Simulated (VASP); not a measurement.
Input of a VASP 6.6.1 run:

File INCAR:

```
SYSTEM = TlCl
  PREC = Accurate
  ENCUT = 600
  EDIFF = 1E-7
  ISMEAR = -1
  SIGMA = 0.05
  LREAL = .False.
  LASPH = .True.
  NELM = 60
  ALGO = Normal
  ISIF = 3
  LWAVE = .False.
  LCHARG = .False.
  GGA = RE
  IBRION = 2
  NSW = 40
  EDIFFG = -0.02
```

Contents of KPOINTS:

```
regular mesh
0
Gamma
  7 7 7
  0 0 0
```

POSCAR

```
TlCl
1.0
    0.0000000000      3.2195507644      3.2195507644
    3.2195507644      0.0000000000      3.2195507644
    3.2195507644      3.2195507644      0.0000000000
Tl Cl
1 1
Direct
    0.0000000000      0.0000000000      0.0000000000
    0.5000000000      0.5000000000      0.5000000000
```

Potentials or basis: VASP PAW PBE potentials, release 64 (Tl_d, Cl).

Launch:

```sh
$ cat potpaw_PBE.64/Tl_d/POTCAR potpaw_PBE.64/Cl/POTCAR > POTCAR
$ mpirun -np 1 vasp_std > vasp.out
```

Task: Estimate the relaxed cell.

Result: a = 4.735 Å, b = 4.735 Å, c = 4.735 Å, α = 60.00°, β = 60.00°, γ = 60.00°.

Task: Estimate the band gap on the k mesh.

Result: 3.16 eV, direct.

Task: Estimate the space group after relaxing (to 0.05 Å).

Result: Fm-3m (No. 225).

Final structure:
```
Tl Cl
1.0
     0.00000    3.34816    3.34816
     3.34816    0.00000    3.34816
     3.34816    3.34816    0.00000
Tl Cl
1 1
Direct
  0.00000 0.00000 0.00000
  0.50000 0.50000 0.50000
```

Caveat: spin-orbit coupling is left out, which as a rule narrows the gap of such compounds by several tenths of an eV; an odd mesh through Γ misses points on the zone boundary, where band edges often lie.

Timing: the revPBE cell relaxation behind this (2 atoms in its input) needed 40 s (wall time) on one MPI rank of AMD EPYC 9R45 (Zen 5). The host was shared, so the time is rough.
